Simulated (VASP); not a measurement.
MgRh: single point with PBEsol

The system is MgRh.

```xyz
2
Lattice="3.0992 0.0000 0.0000 0.0000 3.0992 0.0000 0.0000 0.0000 3.0992" Properties=species:S:1:pos:R:3 pbc="T T T"
Mg    0.0000    0.0000    0.0000
Rh    1.5496    1.5496    1.5496
```

| Quantity | Value |
| --- | --- |
| Program | VASP 6.6.1 |
| Task | single point |
| Functional | PBEsol |
| Potentials or basis | VASP PAW PBE potentials, release 64 (Mg, Rh_pv) |
| Cutoff | 520 eV |
| k mesh | 18 × 18 × 18 |
| Occupations | gaussian, width 0.15 eV |
| Spin | no spin polarisation |
| Dipole correction | no |
| Further INCAR settings | ALGO = Fast; EDIFF = 1e-07; NBANDS = 16 |

```yaml
Pressure: -1.8 GPa
Band_gap_on_the_k_mesh: none (metal or under the smearing width)
```

Levels at points of the mesh, in eV from the Fermi level:
```
           k point  band 7  band 8  band 9  band 10  band 11  band 12
(0.00, 0.00, 0.00)   -0.19   -0.19   -0.19     8.31     8.31     8.31
(0.50, 0.00, 0.00)   -1.23   -1.23   -0.05     1.70     9.24    11.72
(0.50, 0.50, 0.00)   -1.08    0.68    0.68     0.68     4.54     7.37
(0.50, 0.50, 0.50)    0.74    0.74    4.56     4.56     4.56     7.51
```

Wall time 25 s on 1 thread of Intel(R) Xeon(R) 6975P-C (Granite Rapids), on a shared host, peak memory 0.23 GiB.

Caveat: the PAW data sets were made with another functional, which shifts forces and pressure a little.
